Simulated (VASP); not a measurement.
# Mg3Sb2: relaxation of cell and atoms with PBE+MBD

Crystal: Mg3Sb2.

```
CELL_PARAMETERS angstrom
4.58200 0.00000 0.00000
-2.29100 3.96813 0.00000
0.00000 0.00000 7.24400
ATOMIC_POSITIONS crystal
Sb 0.66667 0.33333 0.76500
Sb 0.33333 0.66667 0.23500
Mg 0.00000 0.00000 0.00000
Mg 0.66667 0.33333 0.37000
Mg 0.33333 0.66667 0.63000
```

* Program: VASP 6.6.1
* Task: relaxation of cell and atoms
* Functional: PBE
* Dispersion: MBD
* Potentials or basis: VASP PAW PBE potentials, release 64 (Sb, Mg)
* Cutoff: 600 eV
* k mesh: 7 × 7 × 4
* Occupations: fermi-dirac, width 0.05 eV
* Spin: no spin polarisation
* Further INCAR settings: ALGO = Normal; EDIFF = 1e-07; IBRION = 2; EDIFFG = -0.01; NSW = 60; ISIF = 3

```yaml
Relaxed_volume: 25.19 Å³/atom
Relaxed_cell: a = 4.524 Å, b = 4.524 Å, c = 7.107 Å, α = 90.00°, β = 90.00°, γ = 120.00°
Space_group_after_relaxing_to_0.05_Å: P-3m1 (No. 164)
Energy_gained_by_relaxing: 17.4 meV/atom
Ionic_steps: 10
Pressure_after_relaxing: 0.0 GPa
Largest_force_after_relaxing: 0.005 eV/Å
Band_gap_on_the_k_mesh: 0.14 eV, indirect (least direct gap 1.15 eV)
Hirshfeld_charges: Sb -0.26; Mg +0.21, +0.15 e
Dispersion_energy_per_atom: -0.404 eV
```

Forces in eV/Å, atoms in the order of the input:
```
Sb   0.000  0.000 -0.005
Sb   0.000  0.000  0.005
Mg   0.000  0.000  0.000
Mg   0.000  0.000  0.002
Mg   0.000  0.000 -0.002
```

The path:
```
step  energy change (eV)  largest force (eV/Å)  pressure (GPa)  volume (Å³)
   1              0.0000                0.5670           -1.29       131.71
   2             -0.0481                0.4568           -0.10       127.70
   3             -0.0494                0.3202            1.60       123.09
   4             -0.0568                0.3855            0.77       125.21
   5             -0.0800                0.1442            0.19       126.04
   6             -0.0834                0.0656            0.01       126.33
   7             -0.0842                0.0869           -0.34       126.89
   8             -0.0848                0.0391           -0.15       126.58
   9             -0.0866                0.0116           -0.01       126.11
  10             -0.0870                0.0054            0.04       125.96
```

Final structure:
```
Sb Mg
1.0
     4.52378    0.00000    0.00000
    -2.26189    3.91771    0.00000
     0.00000    0.00000    7.10702
Sb Mg
2 3
Direct
  0.66667 0.33333 0.77931
  0.33333 0.66667 0.22069
  0.00000 0.00000 0.00000
  0.66667 0.33333 0.36681
  0.33333 0.66667 0.63319
```

Levels at points of the mesh, in eV from the valence-band top:
```
           k point  band 4  band 5  band 6  band 7  band 8  band 9  band 10  band 11  band 12
(0.00, 0.00, 0.00)   -1.25   -1.25   -0.50   -0.50    0.00    1.15     1.22     2.95     2.95
(0.00, 0.00, 0.50)   -3.17   -0.90   -0.90   -0.87   -0.87    1.68     1.88     2.57     2.57
```

Wall time 5 min on 1 thread of AMD EPYC 9R45 (Zen 5), with other jobs on the host, peak memory 0.32 GiB.

Caveat: spin-orbit coupling is left out, which moves the levels of the heavy elements; an odd mesh through Γ misses points on the zone boundary, where band edges often lie. As with any semilocal functional, this PBE gap is likely too small.
